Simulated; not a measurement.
Input file:

```yaml
crystal:
  lattice:
    - [1.796194325, -4.671664295, 0.0]
    - [1.796194325, 4.671664295, 0.0]
    - [0.0, 0.0, 9.666436]
  atoms:
    - { symbol: Ti, position: [0.31546259, 0.68453741, 0.75] }
    - { symbol: Ti, position: [0.68453741, 0.31546259, 0.25] }
    - { symbol: Al, position: [0.35944055, 0.64055945, 0.44419466] }
    - { symbol: Al, position: [0.64055945, 0.35944055, 0.55580534] }
    - { symbol: Al, position: [0.35944055, 0.64055945, 0.05580534] }
    - { symbol: Al, position: [0.64055945, 0.35944055, 0.94419466] }
    - { symbol: O, position: [0.18749833, 0.81250167, 0.56625613] }
    - { symbol: O, position: [0.81250167, 0.18749833, 0.43374387] }
    - { symbol: O, position: [0.81250167, 0.18749833, 0.06625613] }
    - { symbol: O, position: [0.18749833, 0.81250167, 0.93374387] }
    - { symbol: O, position: [0.45563447, 0.54436553, 0.61670872] }
    - { symbol: O, position: [0.54436553, 0.45563447, 0.38329128] }
    - { symbol: O, position: [0.73477262, 0.26522738, 0.75] }
    - { symbol: O, position: [0.26522738, 0.73477262, 0.25] }
    - { symbol: O, position: [0.45563447, 0.54436553, 0.88329128] }
    - { symbol: O, position: [0.54436553, 0.45563447, 0.11670872] }
basis:
  ecutwfc: 420
kpoints:
  mp_grid: { grid: [8, 8, 4] }
hamiltonian:
  xc: pbe
  hubbard: { sites: [{ species: Ti, l: d, u_eff: 4.0 }] }
scf:
  occupations: { method: gaussian, width: 0.02 }
output:
  forces: true
  stress: true
  eigenvalues: true
relax:
  adjacent_minimum: "off"
  f_tol: 0.005
  max_steps: 80
  cell: { stress_tol: 0.05 }
```

Run as
```bash
dft run input.yaml --threads 4 --pin off --max-ram 10240MiB --backend cpu --events-out ev --progress --plain --runs-dir out
```

Level of theory: DFT PBE+U, scalar-relativistic, plane waves, PAW.

Abridged output (iterations and final results):

```
SCF iter   1: F=—  HF=-12844.752114 eV  |F-HF|=—  |Δ(HF+E_count)|=         —  Δρ=1.00e-1  dr2=1.72e1  ethr=3.10e-3  ⟨swp⟩=6.5  Hψ=17086  notcnv=0  defer=54
SCF iter   2: F=—  HF=-12840.652869 eV  |F-HF|=—  |Δ(HF+E_count)|=    4.10e0  Δρ=4.60e-2  dr2=3.66e0  ethr=3.10e-3  ⟨swp⟩=2.1  Hψ=7545  notcnv=0  defer=652
SCF iter   3: F=—  HF=-12840.217157 eV  |F-HF|=—  |Δ(HF+E_count)|=   4.36e-1  Δρ=2.59e-2  dr2=1.10e0  ethr=3.10e-3  ⟨swp⟩=2.6  Hψ=5620  notcnv=0  defer=652
SCF iter   4: F=—  HF=-12840.108482 eV  |F-HF|=—  |Δ(HF+E_count)|=   1.09e-1  Δρ=9.85e-3  dr2=1.29e-1  ethr=1.14e-3  ⟨swp⟩=2.8  Hψ=6246  notcnv=0  defer=656
SCF iter   5: F=—  HF=-12840.134534 eV  |F-HF|=—  |Δ(HF+E_count)|=   2.61e-2  Δρ=3.85e-3  dr2=2.22e-2  ethr=1.35e-4  ⟨swp⟩=2.3  Hψ=6456  notcnv=0  defer=664
SCF iter   6: F=—  HF=-12840.138103 eV  |F-HF|=—  |Δ(HF+E_count)|=   3.57e-3  Δρ=1.35e-3  dr2=3.94e-3  ethr=2.31e-5  ⟨swp⟩=2.0  Hψ=5760  notcnv=0  defer=664
SCF iter   7: F=—  HF=-12840.142865 eV  |F-HF|=—  |Δ(HF+E_count)|=   4.76e-3  Δρ=3.31e-4  dr2=3.40e-4  ethr=4.10e-6  ⟨swp⟩=2.0  Hψ=5547  notcnv=0  defer=664
SCF iter   8: F=—  HF=-12840.143418 eV  |F-HF|=—  |Δ(HF+E_count)|=   5.53e-4  Δρ=6.50e-5  dr2=8.29e-6  ethr=3.54e-7  ⟨swp⟩=2.0  Hψ=5859  notcnv=0  defer=664
SCF iter   9: F=—  HF=-12840.143613 eV  |F-HF|=—  |Δ(HF+E_count)|=   1.94e-4  Δρ=2.43e-5  dr2=9.73e-7  ethr=8.63e-9  ⟨swp⟩=2.1  Hψ=6162  notcnv=0  defer=664
SCF iter  10: F=—  HF=-12840.143614 eV  |F-HF|=—  |Δ(HF+E_count)|=   8.13e-7  Δρ=2.62e-5  dr2=8.67e-7  ethr=1.01e-9  ⟨swp⟩=2.1  Hψ=5898  notcnv=0  defer=664
SCF iter  11: F=-12840.143613 eV  HF=-12840.143613 eV  |F-HF|=1.32e-8  |Δ(HF+E_count)|=   7.45e-8  Δρ=6.54e-6  dr2=6.19e-8  ethr=1.04e-10  ⟨swp⟩=12.6  Hψ=23005  notcnv=0
SCF 1 converged in 11 iterations: F = -12840.143613 eV  dr2 = 6.19e-8
relax step   1: F+E_penalty+E_count = -12840.14361345 eV  Δ(F+E_penalty+E_count) = +0.000e0 eV  max|allowed force component| = 1.466e-1 eV/Å  Δτ_max = 0.0000 Å  P = +7.194 GPa  Ω = 162.226 Å³  (11 SCF iters, dr2 threshold 1.00e-7 eV, accepted)
Crystal: 16 atoms, lattice volume = 165.120 Å³
Basis set: ecut = 420 eV, 3225 PW (Γ), exchange–correlation on 72×72×144 points (8 copies of the dense FFT grid, shifted against one another)
Initial density: handed on by an earlier stage of this run
Initial wavefunctions: those handed on with the density
SCF iter   1: F=—  HF=-12840.227991 eV  |F-HF|=—  |Δ(HF+E_count)|=         —  Δρ=3.32e-3  dr2=1.63e-2  ethr=1.65e-5  ⟨swp⟩=3.6  Hψ=16966  notcnv=0
SCF iter   2: F=—  HF=-12840.223605 eV  |F-HF|=—  |Δ(HF+E_count)|=   4.39e-3  Δρ=1.11e-3  dr2=2.85e-3  ethr=1.65e-5  ⟨swp⟩=2.0  Hψ=6957  notcnv=0
SCF iter   3: F=—  HF=-12840.223248 eV  |F-HF|=—  |Δ(HF+E_count)|=   3.56e-4  Δρ=5.96e-4  dr2=7.05e-4  ethr=2.97e-6  ⟨swp⟩=2.0  Hψ=4674  notcnv=0
SCF iter   4: F=—  HF=-12840.223399 eV  |F-HF|=—  |Δ(HF+E_count)|=   1.51e-4  Δρ=2.68e-4  dr2=1.65e-4  ethr=7.35e-7  ⟨swp⟩=2.6  Hψ=6549  notcnv=0
SCF iter   5: F=—  HF=-12840.223446 eV  |F-HF|=—  |Δ(HF+E_count)|=   4.68e-5  Δρ=1.40e-4  dr2=3.60e-5  ethr=1.72e-7  ⟨swp⟩=2.1  Hψ=5659  notcnv=0
SCF iter   6: F=—  HF=-12840.223456 eV  |F-HF|=—  |Δ(HF+E_count)|=   1.00e-5  Δρ=4.56e-5  dr2=4.70e-6  ethr=3.75e-8  ⟨swp⟩=2.0  Hψ=5734  notcnv=0
SCF iter   7: F=-12840.223462 eV  HF=-12840.223462 eV  |F-HF|=2.66e-7  |Δ(HF+E_count)|=   5.60e-6  Δρ=1.64e-5  dr2=4.37e-7  ethr=1.67e-9  ⟨swp⟩=8.3  Hψ=18228  notcnv=0
SCF 2 converged in 7 iterations: F = -12840.223462 eV  dr2 = 4.37e-7
relax step   2: F+E_penalty+E_count = -12840.22346187 eV  Δ(F+E_penalty+E_count) = -7.985e-2 eV  max|allowed force component| = 9.173e-2 eV/Å  Δτ_max = 0.0049 Å  P = +3.211 GPa  Ω = 165.120 Å³  energy of the carried Pulay correction = -1.333e-2 eV  (7 SCF iters, dr2 threshold 1.60e-6 eV, accepted)
Crystal: 16 atoms, lattice volume = 167.661 Å³
Basis set: ecut = 420 eV, 3285 PW (Γ), exchange–correlation on 72×72×144 points (8 copies of the dense FFT grid, shifted against one another)
SCF iter   1: F=—  HF=-12840.243941 eV  |F-HF|=—  |Δ(HF+E_count)|=         —  Δρ=2.93e-3  dr2=1.28e-2  ethr=1.30e-5  ⟨swp⟩=3.7  Hψ=16618  notcnv=0  defer=2
SCF iter   2: F=—  HF=-12840.240841 eV  |F-HF|=—  |Δ(HF+E_count)|=   3.10e-3  Δρ=1.14e-3  dr2=2.33e-3  ethr=1.30e-5  ⟨swp⟩=2.0  Hψ=6975  notcnv=0
SCF iter   3: F=—  HF=-12840.240567 eV  |F-HF|=—  |Δ(HF+E_count)|=   2.73e-4  Δρ=5.72e-4  dr2=6.72e-4  ethr=2.43e-6  ⟨swp⟩=3.0  Hψ=7145  notcnv=0
SCF iter   4: F=—  HF=-12840.240709 eV  |F-HF|=—  |Δ(HF+E_count)|=   1.42e-4  Δρ=2.38e-4  dr2=1.36e-4  ethr=7.00e-7  ⟨swp⟩=2.8  Hψ=6694  notcnv=0
SCF iter   5: F=—  HF=-12840.240740 eV  |F-HF|=—  |Δ(HF+E_count)|=   3.06e-5  Δρ=1.10e-4  dr2=2.53e-5  ethr=1.42e-7  ⟨swp⟩=2.3  Hψ=5800  notcnv=0
SCF iter   6: F=—  HF=-12840.240752 eV  |F-HF|=—  |Δ(HF+E_count)|=   1.20e-5  Δρ=4.06e-5  dr2=3.56e-6  ethr=2.63e-8  ⟨swp⟩=2.0  Hψ=5726  notcnv=0
SCF iter   7: F=-12840.240757 eV  HF=-12840.240756 eV  |F-HF|=3.07e-7  |Δ(HF+E_count)|=   4.77e-6  Δρ=1.19e-5  dr2=2.46e-7  ethr=1.67e-9  ⟨swp⟩=8.2  Hψ=18198  notcnv=0
SCF 3 converged in 7 iterations: F = -12840.240757 eV  dr2 = 2.46e-7
relax step   3: F+E_penalty+E_count = -12840.24075661 eV  Δ(F+E_penalty+E_count) = -1.729e-2 eV  max|allowed force component| = 6.199e-2 eV/Å  Δτ_max = 0.0104 Å  P = +0.103 GPa  Ω = 167.661 Å³  energy of the carried Pulay correction = -2.484e-2 eV  (7 SCF iters, dr2 threshold 1.60e-6 eV, accepted)
Crystal: 16 atoms, lattice volume = 167.842 Å³
SCF iter   1: F=—  HF=-12840.240866 eV  |F-HF|=—  |Δ(HF+E_count)|=         —  Δρ=3.05e-4  dr2=1.74e-4  ethr=1.76e-7  ⟨swp⟩=2.6  Hψ=14567  notcnv=0
SCF iter   2: F=—  HF=-12840.240825 eV  |F-HF|=—  |Δ(HF+E_count)|=   4.04e-5  Δρ=1.50e-4  dr2=4.12e-5  ethr=1.76e-7  ⟨swp⟩=2.5  Hψ=5787  notcnv=0
SCF iter   3: F=—  HF=-12840.240816 eV  |F-HF|=—  |Δ(HF+E_count)|=   9.16e-6  Δρ=6.97e-5  dr2=1.09e-5  ethr=4.29e-8  ⟨swp⟩=2.2  Hψ=5991  notcnv=0
SCF iter   4: F=—  HF=-12840.240814 eV  |F-HF|=—  |Δ(HF+E_count)|=   1.72e-6  Δρ=2.19e-5  dr2=9.58e-7  ethr=1.13e-8  ⟨swp⟩=2.3  Hψ=5822  notcnv=0
SCF iter   5: F=—  HF=-12840.240815 eV  |F-HF|=—  |Δ(HF+E_count)|=   1.50e-7  Δρ=1.54e-5  dr2=4.35e-7  ethr=2.50e-10  ⟨swp⟩=7.2  Hψ=17674  notcnv=0
SCF iter   6: F=-12840.240815 eV  HF=-12840.240815 eV  |F-HF|=3.29e-8  |Δ(HF+E_count)|=   4.12e-8  Δρ=3.89e-6  dr2=3.51e-8  ethr=2.50e-10  ⟨swp⟩=4.6  Hψ=13094  notcnv=0
SCF 4 converged in 6 iterations: F = -12840.240815 eV  dr2 = 3.51e-8
relax step   4: F+E_penalty+E_count = -12840.24081467 eV  Δ(F+E_penalty+E_count) = -5.806e-5 eV  max|allowed force component| = 5.733e-2 eV/Å  Δτ_max = 0.0029 Å  P = -0.063 GPa  Ω = 167.842 Å³  energy of the carried Pulay correction = -2.565e-2 eV  (6 SCF iters, dr2 threshold 2.40e-7 eV, accepted)
Crystal: 16 atoms, lattice volume = 167.834 Å³
SCF iter   1: F=—  HF=-12840.241048 eV  |F-HF|=—  |Δ(HF+E_count)|=         —  Δρ=1.09e-3  dr2=1.28e-3  ethr=1.25e-6  ⟨swp⟩=2.7  Hψ=14816  notcnv=0  defer=2
   ...
SCF iter   1: F=—  HF=-12840.241656 eV  |F-HF|=—  |Δ(HF+E_count)|=         —  Δρ=5.91e-5  dr2=5.21e-6  ethr=5.74e-9  ⟨swp⟩=2.0  Hψ=14542  notcnv=0
SCF iter   2: F=—  HF=-12840.241655 eV  |F-HF|=—  |Δ(HF+E_count)|=   9.33e-7  Δρ=2.74e-5  dr2=1.07e-6  ethr=5.43e-9  ⟨swp⟩=2.1  Hψ=5889  notcnv=0
SCF iter   3: F=—  HF=-12840.241655 eV  |F-HF|=—  |Δ(HF+E_count)|=   1.17e-7  Δρ=1.42e-5  dr2=3.52e-7  ethr=1.12e-9  ⟨swp⟩=2.1  Hψ=6274  notcnv=0
SCF iter   4: F=—  HF=-12840.241655 eV  |F-HF|=—  |Δ(HF+E_count)|=   4.87e-9  Δρ=5.91e-6  dr2=6.34e-8  ethr=3.67e-10  ⟨swp⟩=2.0  Hψ=5843  notcnv=0
SCF iter   5: F=-12840.241655 eV  HF=-12840.241655 eV  |F-HF|=2.93e-9  |Δ(HF+E_count)|=   5.03e-9  Δρ=2.06e-6  dr2=8.32e-9  ethr=1.60e-11  ⟨swp⟩=4.8  Hψ=13448  notcnv=0
SCF 7 converged in 5 iterations: F = -12840.241655 eV  dr2 = 8.32e-9
relax step   7: F+E_penalty+E_count = -12840.24165530 eV  Δ(F+E_penalty+E_count) = -6.878e-5 eV  max|allowed force component| = 2.594e-3 eV/Å  Δτ_max = 0.0005 Å  P = -0.006 GPa  Ω = 167.842 Å³  energy of the carried Pulay correction = -2.565e-2 eV  (5 SCF iters, dr2 threshold 1.53e-8 eV, accepted)
Initial wavefunctions: pseudopotential atomic-orbital guess (no wavefunctions were taken with the density)
SCF iter   1: F=—  HF=-12840.272266 eV  |F-HF|=—  |Δ(HF+E_count)|=         —  Δρ=4.02e-4  dr2=3.41e-5  ethr=1.43e-7  ⟨swp⟩=3.9  Hψ=28528  notcnv=0
SCF iter   2: F=—  HF=-12840.273048 eV  |F-HF|=—  |Δ(HF+E_count)|=   7.82e-4  Δρ=1.95e-4  dr2=1.09e-5  ethr=3.55e-8  ⟨swp⟩=2.0  Hψ=6296  notcnv=0
SCF iter   3: F=—  HF=-12840.273277 eV  |F-HF|=—  |Δ(HF+E_count)|=   2.28e-4  Δρ=8.80e-5  dr2=2.16e-6  ethr=1.14e-8  ⟨swp⟩=2.0  Hψ=6876  notcnv=0
SCF iter   4: F=—  HF=-12840.273502 eV  |F-HF|=—  |Δ(HF+E_count)|=   2.26e-4  Δρ=1.42e-5  dr2=1.38e-7  ethr=2.25e-9  ⟨swp⟩=2.1  Hψ=6876  notcnv=0
SCF iter   5: F=—  HF=-12840.273503 eV  |F-HF|=—  |Δ(HF+E_count)|=   3.32e-7  Δρ=3.12e-6  dr2=1.10e-8  ethr=1.44e-10  ⟨swp⟩=2.0  Hψ=6083  notcnv=0
SCF iter   6: F=—  HF=-12840.273503 eV  |F-HF|=—  |Δ(HF+E_count)|=   4.09e-9  Δρ=8.75e-7  dr2=8.17e-10  ethr=1.15e-11  ⟨swp⟩=2.6  Hψ=6179  notcnv=0
SCF iter   7: F=-12840.273503 eV  HF=-12840.273503 eV  |F-HF|=1.09e-11  |Δ(HF+E_count)|=   3.98e-9  Δρ=1.91e-7  dr2=7.46e-11  ethr=1.00e-12  ⟨swp⟩=4.9  Hψ=13410  notcnv=0
SCF 8 converged in 7 iterations: F = -12840.273503 eV  dr2 = 7.46e-11
Crystal: 16 atoms, lattice volume = 168.152 Å³
SCF iter   1: F=—  HF=-12840.272464 eV  |F-HF|=—  |Δ(HF+E_count)|=         —  Δρ=3.42e-4  dr2=1.67e-4  ethr=1.91e-7  ⟨swp⟩=2.0  Hψ=15233  notcnv=0
SCF iter   2: F=—  HF=-12840.272425 eV  |F-HF|=—  |Δ(HF+E_count)|=   3.90e-5  Δρ=1.38e-4  dr2=3.34e-5  ethr=1.74e-7  ⟨swp⟩=2.0  Hψ=5922  notcnv=0
SCF iter   3: F=—  HF=-12840.272421 eV  |F-HF|=—  |Δ(HF+E_count)|=   3.24e-6  Δρ=7.26e-5  dr2=9.56e-6  ethr=3.48e-8  ⟨swp⟩=2.0  Hψ=6519  notcnv=0
SCF iter   4: F=—  HF=-12840.272421 eV  |F-HF|=—  |Δ(HF+E_count)|=   3.18e-7  Δρ=2.72e-5  dr2=1.75e-6  ethr=9.96e-9  ⟨swp⟩=2.5  Hψ=6468  notcnv=0
SCF iter   5: F=—  HF=-12840.272422 eV  |F-HF|=—  |Δ(HF+E_count)|=   5.08e-7  Δρ=1.30e-5  dr2=3.33e-7  ethr=1.82e-9  ⟨swp⟩=2.1  Hψ=5604  notcnv=0
SCF iter   6: F=-12840.272422 eV  HF=-12840.272422 eV  |F-HF|=4.89e-8  |Δ(HF+E_count)|=   1.42e-7  Δρ=5.08e-6  dr2=5.66e-8  ethr=3.39e-10  ⟨swp⟩=6.4  Hψ=14744  notcnv=0
SCF 9 converged in 6 iterations: F = -12840.272422 eV  dr2 = 5.66e-8
relax step   9: F+E_penalty+E_count = -12840.27242188 eV  Δ(F+E_penalty+E_count) = +1.081e-3 eV  max|allowed force component| = 6.058e-3 eV/Å  Δτ_max = 0.0012 Å  P = -0.009 GPa  Ω = 168.152 Å³  energy of the carried Pulay correction = -1.405e-3 eV  (6 SCF iters, dr2 threshold 3.26e-7 eV, accepted)
Crystal: 16 atoms, lattice volume = 168.151 Å³
SCF iter   1: F=—  HF=-12840.272437 eV  |F-HF|=—  |Δ(HF+E_count)|=         —  Δρ=3.49e-5  dr2=2.14e-6  ethr=1.87e-9  ⟨swp⟩=2.0  Hψ=14542  notcnv=0
SCF iter   2: F=—  HF=-12840.272436 eV  |F-HF|=—  |Δ(HF+E_count)|=   3.74e-7  Δρ=1.79e-5  dr2=5.82e-7  ethr=1.87e-9  ⟨swp⟩=2.3  Hψ=5820  notcnv=0
SCF iter   3: F=—  HF=-12840.272436 eV  |F-HF|=—  |Δ(HF+E_count)|=   9.72e-8  Δρ=6.45e-6  dr2=6.72e-8  ethr=6.06e-10  ⟨swp⟩=2.0  Hψ=5886  notcnv=0
SCF iter   4: F=—  HF=-12840.272436 eV  |F-HF|=—  |Δ(HF+E_count)|=   6.25e-9  Δρ=2.23e-6  dr2=9.14e-9  ethr=7.00e-11  ⟨swp⟩=2.0  Hψ=5911  notcnv=0
SCF iter   5: F=-12840.272436 eV  HF=-12840.272436 eV  |F-HF|=8.22e-10  |Δ(HF+E_count)|=   1.07e-9  Δρ=8.16e-7  dr2=1.45e-9  ethr=2.39e-12  ⟨swp⟩=4.7  Hψ=13345  notcnv=0
SCF 10 converged in 5 iterations: F = -12840.272436 eV  dr2 = 1.45e-9
relax step  10: F+E_penalty+E_count = -12840.27243612 eV  Δ(F+E_penalty+E_count) = -1.424e-5 eV  max|allowed force component| = 1.360e-3 eV/Å  Δτ_max = 0.0003 Å  P = -0.001 GPa  Ω = 168.151 Å³  energy of the carried Pulay correction = -1.398e-3 eV  (5 SCF iters, dr2 threshold 2.29e-9 eV, accepted)
SCF iter   1: F=—  HF=-12840.273753 eV  |F-HF|=—  |Δ(HF+E_count)|=         —  Δρ=2.49e-5  dr2=8.99e-8  ethr=8.72e-8  ⟨swp⟩=3.9  Hψ=28681  notcnv=0
SCF iter   2: F=—  HF=-12840.273937 eV  |F-HF|=—  |Δ(HF+E_count)|=   1.84e-4  Δρ=1.24e-5  dr2=3.00e-8  ethr=9.37e-11  ⟨swp⟩=2.8  Hψ=7329  notcnv=0
SCF iter   3: F=—  HF=-12840.273939 eV  |F-HF|=—  |Δ(HF+E_count)|=   2.30e-6  Δρ=4.69e-6  dr2=8.39e-9  ethr=3.13e-11  ⟨swp⟩=2.8  Hψ=7293  notcnv=0
SCF iter   4: F=—  HF=-12840.273939 eV  |F-HF|=—  |Δ(HF+E_count)|=   2.80e-7  Δρ=6.29e-7  dr2=2.86e-10  ethr=8.74e-12  ⟨swp⟩=2.9  Hψ=7814  notcnv=0
SCF iter   5: F=-12840.273939 eV  HF=-12840.273939 eV  |F-HF|=1.42e-10  |Δ(HF+E_count)|=   2.08e-9  Δρ=1.89e-7  dr2=7.47e-11  ethr=1.00e-12  ⟨swp⟩=5.6  Hψ=13714  notcnv=0
SCF 11 converged in 5 iterations: F = -12840.273939 eV  dr2 = 7.47e-11
SCF converged after 5 iterations
Free energy (F): -12840.273939 eV
Harris-Foulkes:  -12840.273939 eV  (|F-HF|=1.42e-10)
Internal energy: -12840.273939 eV  (E = F + TS)
E sigma→0 (E₀):  -12840.273939 eV
Fermi energy:    8.317369 eV
--- Per-component energies (eV) ---
  E_band       = -495.149488
  E_kinetic    = 2420.874257
  E_local      = -6224.746159  (includes V_loc(G=0)·N_el)
  E_nonlocal   = 517.419499
  E_hartree    = 2405.225182
  E_xc         = -1103.718497
  E_vxc        = -1317.422774  (∫ρ·V_xc dr)
  E_hubbard    = 6.423558  (on-site DFT+U / exact-exchange correction)
  E_vhub       = 4.494131  (the Hubbard potential's part of the band-sum identity)
  E_paw        = -5541.518661  (= ΣΔE_a)
  E_vpaw       = -706.244411  (= ΣTr[D̂ρ^β])
  E_aug_tail   = 0.025366  (compensation charges beyond the density's cutoff)
  E_ewald      = -5320.258483
  E_smearing   =  0.000000  (= −TS)
--- Forces (eV/Å), atoms counted from 1 ---
  atom   1  Ti     0.00000000     0.00045716     0.00000000
  atom   2  Ti     0.00000000    -0.00045716     0.00000000
  atom   3  Al     0.00000000     0.00088700     0.00060092
  atom   4  Al     0.00000000    -0.00088700    -0.00060092
  atom   5  Al     0.00000000     0.00088700    -0.00060092
  atom   6  Al     0.00000000    -0.00088700     0.00060092
  atom   7  O      0.00000000     0.00083327    -0.00128648
  atom   8  O      0.00000000    -0.00083327     0.00128648
  atom   9  O      0.00000000    -0.00083327    -0.00128648
  atom  10  O      0.00000000     0.00083327     0.00128648
  atom  11  O      0.00000000    -0.00106225    -0.00133816
  atom  12  O      0.00000000     0.00106225     0.00133816
  atom  13  O      0.00000000    -0.00086026     0.00000000
  atom  14  O      0.00000000     0.00086026     0.00000000
  atom  15  O      0.00000000    -0.00106225     0.00133816
  atom  16  O      0.00000000     0.00106225    -0.00133816
--- Stress (GPa, compression-positive) ---
       -0.008523       0.000000       0.000000
        0.000000       0.011675       0.000000
        0.000000       0.000000       0.013411
  P = ⅓ Tr σ = 0.0055 GPa (0.055 kbar)
--- Band table (eV; the first three rows and the last of 63) ---
  k-point 0: bands = ["-50.7834", "-50.7834", "-27.0344", "-27.0325", "-27.0056", "-27.0055", "-26.9646", "-26.9645", "-11.8948", "-11.3318", "-10.9834", "-10.3052", "-10.0232", "-9.8878", "-9.7200", "-9.6989", "-9.4742", "-9.3201", "1.2705", "1.6902", "1.7698", "1.7886", "1.8330", "2.0826", "2.1934", "2.2234", "2.6098", "3.1215", "3.2683", "3.3523", "3.9091", "3.9713", "3.9986", "4.5329", "4.5631", "4.6661", "4.7359", "5.0770", "5.1698", "5.2074", "5.4086", "5.4209", "5.6784", "5.7241", "5.7820", "6.1742", "6.3356", "6.5843", "10.2553", "10.2581", "10.3342", "10.5832", "11.6398", "11.7516", "11.7923", "11.8379", "12.3054", "12.4269", "12.6551", "14.7792", "14.8214", "15.3792", "16.6624", "1 ...
  k-point 1: bands = ["-50.7834", "-50.7834", "-27.0341", "-27.0328", "-27.0056", "-27.0055", "-26.9646", "-26.9645", "-11.8454", "-11.4930", "-10.8001", "-10.3572", "-10.0288", "-9.9637", "-9.6965", "-9.6494", "-9.4628", "-9.3431", "1.3150", "1.6063", "1.8061", "1.8077", "1.8290", "2.0903", "2.1701", "2.3285", "2.8077", "2.8388", "2.9640", "3.5746", "3.6786", "3.9094", "4.3489", "4.5351", "4.6439", "4.6494", "4.7112", "5.0059", "5.2157", "5.3123", "5.3588", "5.5420", "5.6987", "5.7025", "5.7723", "6.2063", "6.2312", "6.4572", "10.2558", "10.2578", "10.3721", "10.5477", "11.6563", "11.7354", "11.7760", "11.8199", "12.3803", "12.6105", "12.6541", "13.9786", "15.4955", "15.6340", "16.3286", "1 ...
  k-point 2: bands = ["-50.7834", "-50.7834", "-27.0334", "-27.0334", "-27.0055", "-27.0055", "-26.9645", "-26.9645", "-11.7033", "-11.7033", "-10.5371", "-10.5371", "-10.0242", "-10.0242", "-9.6515", "-9.6515", "-9.4042", "-9.4042", "1.4397", "1.4397", "1.8343", "1.8343", "1.9189", "1.9189", "2.4253", "2.4253", "2.6314", "2.6314", "3.1677", "3.1677", "3.8593", "3.8593", "4.5955", "4.5955", "4.6003", "4.6003", "4.8126", "4.8126", "5.2651", "5.2651", "5.5811", "5.5811", "5.7402", "5.7402", "5.8768", "5.8768", "6.2960", "6.2960", "10.2569", "10.2569", "10.4609", "10.4609", "11.6959", "11.6959", "11.7816", "11.7816", "12.5173", "12.5173", "13.2192", "13.2192", "15.8565", "15.8565", "16.3887", " ...
  k-point 62: bands = ["-50.7833", "-50.7833", "-27.0331", "-27.0331", "-27.0068", "-27.0068", "-26.9646", "-26.9646", "-11.3618", "-11.3618", "-10.6382", "-10.6382", "-10.3520", "-10.3520", "-9.6861", "-9.6861", "-9.3980", "-9.3980", "1.7986", "1.7986", "1.8479", "1.8479", "2.2221", "2.2221", "2.6731", "2.6731", "2.9956", "2.9956", "3.1856", "3.1856", "3.6109", "3.6109", "4.0406", "4.0406", "4.6462", "4.6462", "4.6733", "4.6733", "5.3283", "5.3283", "5.4713", "5.4713", "5.6347", "5.6347", "5.7367", "5.7367", "6.0294", "6.0294", "10.1298", "10.1298", "10.5537", "10.5537", "11.7423", "11.7423", "11.8977", "11.8977", "12.3241", "12.3241", "14.8476", "14.8476", "15.4025", "15.4025", "16.3701",  ...
Occupation matrices written to <dir>
--- Relaxed structure (9 steps of the walk, 9 accepted, 2 SCFs on fresh bases) ---
  F+E_penalty+E_count = -12840.27393946 eV   max|allowed force component| = 1.338e-3 eV/Å   (the final SCF, on the basis selected at the relaxed cell)
  cell:  # Å, volume = 168.1510 Å³
    - [1.81412060, -4.73133613, 0.0]
    - [1.81412060, 4.73133613, 0.0]
    - [0.0, 0.0, 9.79534115]
  atoms:
    - { symbol: Ti, position: [0.31632748, 0.68367251, 0.75] }
    - { symbol: Ti, position: [0.68367251, 0.31632748, 0.25] }
    - { symbol: Al, position: [0.36035068, 0.63964931, 0.44474346] }
    - { symbol: Al, position: [0.63964931, 0.36035068, 0.55525653] }
    - { symbol: Al, position: [0.36035068, 0.63964931, 0.05525653] }
    - { symbol: Al, position: [0.63964931, 0.36035068, 0.94474346] }
    - { symbol: O, position: [0.18859861, 0.81140138, 0.56744383] }
    - { symbol: O, position: [0.81140138, 0.18859861, 0.43255616] }
    - { symbol: O, position: [0.81140138, 0.18859861, 0.06744383] }
    - { symbol: O, position: [0.18859861, 0.81140138, 0.93255616] }
    - { symbol: O, position: [0.45553480, 0.54446519, 0.61617240] }
    - { symbol: O, position: [0.54446519, 0.45553480, 0.38382759] }
    - { symbol: O, position: [0.73660931, 0.26339068, 0.75] }
    - { symbol: O, position: [0.26339068, 0.73660931, 0.25] }
    - { symbol: O, position: [0.45553480, 0.54446519, 0.88382759] }
    - { symbol: O, position: [0.54446519, 0.45553480, 0.11617240] }
```

The relaxation met its thresholds.

Time: 2.4 min on 4 threads of Intel(R) Xeon(R) Platinum 8488C (Sapphire Rapids) (shared host), peak memory 1.3 GiB.